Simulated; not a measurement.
**One atom moved along a line in Ga3Se**

The calculation used an electronic-structure code, DFT PBE+D3(BJ), scalar-relativistic, plane waves, PAW. The runs took a 420 eV cutoff, a Γ-centred 12×12×12 mesh and Gaussian smearing (0.15 eV). No spin polarisation. Energies are free energies at this smearing, counted from the undisturbed cell; pressure is positive in compression.

The undisturbed cell (relaxed at this level; it needn't be the usual structure):

```xyz
4
Lattice="4.3236 0.0000 0.0000 0.0000 4.3236 0.0000 0.0000 0.0000 4.3236" Properties=species:S:1:pos:R:3 pbc="T T T"
Ga    0.0000    2.1618    2.1618
Ga    2.1618    0.0000    2.1618
Ga    2.1618    2.1618    0.0000
Se    0.0000    0.0000    0.0000
```

Atom 4 (Se) is moved by x along the Cartesian unit vector (0.000, -0.707, -0.707); the cell and all other atoms stay fixed. The cell is metallic on the mesh throughout.

```tsv
x (Å)	ΔE (meV/cell)
-0.4500	96.1
-0.2700	28.5
0.0000	0.0
0.1800	11.9
0.3600	55.1
```

Task: Predict the force along x on the moved atoms (eV/Å) at each point.

Result:
| x (Å) | force along x on the moved atoms (eV/Å) |
| --- | --- |
| -0.4500 | 0.56 |
| -0.2700 | 0.23 |
| 0.0000 | 0.00 |
| 0.1800 | -0.14 |
| 0.3600 | -0.37 |

Run times: 5 of the runs behind this (PBE+D3(BJ) single point; inputs of 4 atoms) took 16 to 81 s of wall time each (median 73 s), on one thread of Arm Neoverse V2. Launch command: `dft run input.yaml --threads 1 --pin off --max-ram 2560MiB --backend cpu --events-out ev --progress --plain --runs-dir out`. The hosts were shared, so the times are rough. The program was a development build.
